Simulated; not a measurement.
TiS:

```xyz
2
Lattice="3.2672 0.0000 0.0000 -1.6336 2.8295 0.0000 0.0000 0.0000 3.2171" Properties=species:S:1:pos:R:3 pbc="T T T"
Ti    1.6336    0.9432    0.0000
S     0.0000    0.0000    1.6085
```

The cell comes from a database or a generator and needn't be the stable form of this composition.

| Item | Value |
| --- | --- |
| Program | unnamed code |
| Task | single point |
| Functional | PBE |
| Potentials or basis | built-in PAW |
| Cutoff | 420 eV (not typed: the program's choice for these potentials) |
| k mesh | 9 × 9 × 8 |
| Occupations | fermi-dirac, width 0.05 eV |
| Spin | no spin polarisation |

On this cell: pressure 0.2 GPa; largest force under 0.003 eV/Å; band gap on the k mesh none (metal or under the smearing width).

The same run follows on a disturbed copy (atoms moved at random, drawn with an rms of 0.05 Å):

```
CELL_PARAMETERS angstrom
3.26717 0.00000 0.00000
-1.63359 2.82945 0.00000
0.00000 0.00000 3.21706
ATOMIC_POSITIONS crystal
Ti 0.66469 0.32228 0.99974
S 0.99691 0.99249 0.49199
```

**Question.** What changes?

**Answer.** The energy (extrapolated to zero smearing) moves by +1.5 meV/atom; pressure 0.3 GPa; largest force 0.221 eV/Å; band gap on the k mesh none (metal or under the smearing width).

Forces in eV/Å, atoms in the order of the input:
```
Ti  -0.092  0.097 -0.176
S    0.092 -0.097  0.176
```

Stress tensor (GPa, compression positive):
```
 0.56 -0.22  0.05
-0.22  0.09 -0.05
 0.05 -0.05  0.14
```

Of two timed runs behind this (PBE single point; inputs of 2 atoms), the shorter needed 2.1 s of wall time and the longer 10 s, on one thread of Intel Xeon at 2.3 GHz. Launch command: `dft run input.yaml --threads 1 --pin off --max-ram 3584MiB --backend cpu --events-out ev --progress --plain --runs-dir out`. The hosts were shared with other jobs. The program was a development build.
